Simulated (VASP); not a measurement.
Crystal: RbCl.

```xyz
2
Lattice="3.9360 0.0000 0.0000 0.0000 3.9360 0.0000 0.0000 0.0000 3.9360" Properties=species:S:1:pos:R:3 pbc="T T T"
Rb    0.0000    0.0000    0.0000
Cl    1.9680    1.9680    1.9680
```

Measurements of this composition are mostly on another form, of space group No. 225.

| Property | Result |
| --- | --- |
| Program | VASP 6.6.1 |
| Task | single point |
| Functional | PBE |
| Potentials or basis | VASP PAW PBE potentials, release 64 (Rb_sv, Cl) |
| Cutoff | 520 eV |
| k mesh | 7 × 7 × 7 |
| Occupations | fermi-dirac, width 0.05 eV |
| Spin | no spin polarisation |

On this cell: pressure 0.9 GPa; largest force zero by symmetry; band gap on the k mesh 4.99 eV, indirect (least direct gap 5.06 eV).

The same run follows on a disturbed copy (atoms moved at random, drawn with an rms of 0.05 Å):

```
Rb Cl
1.0
     3.93597    0.00000    0.00000
     0.00000    3.93597    0.00000
     0.00000    0.00000    3.93597
Rb Cl
1 1
Cartesian
  0.0272 0.0395 -0.0233
  1.9982 2.0258 2.0123
```

What changes?

The energy moves by +1.1 meV/atom; pressure 1.0 GPa; largest force 0.063 eV/Å; band gap on the k mesh 4.99 eV, indirect (least direct gap 5.06 eV).

Forces in eV/Å, atoms in the order of the input:
```
Rb   0.003  0.017  0.061
Cl  -0.003 -0.017 -0.061
```

Caveats: an odd mesh through Γ misses points on the zone boundary, where band edges often lie.

Of two timed runs behind this (PBE single point; inputs of 2 atoms), the shorter took 8.1 s of wall time and the longer 60 s, on one MPI rank of Intel Xeon Platinum 8559C (Emerald Rapids). Launch command: `mpirun -np 1 vasp_std > vasp.out`. The hosts were shared, so the times are rough.
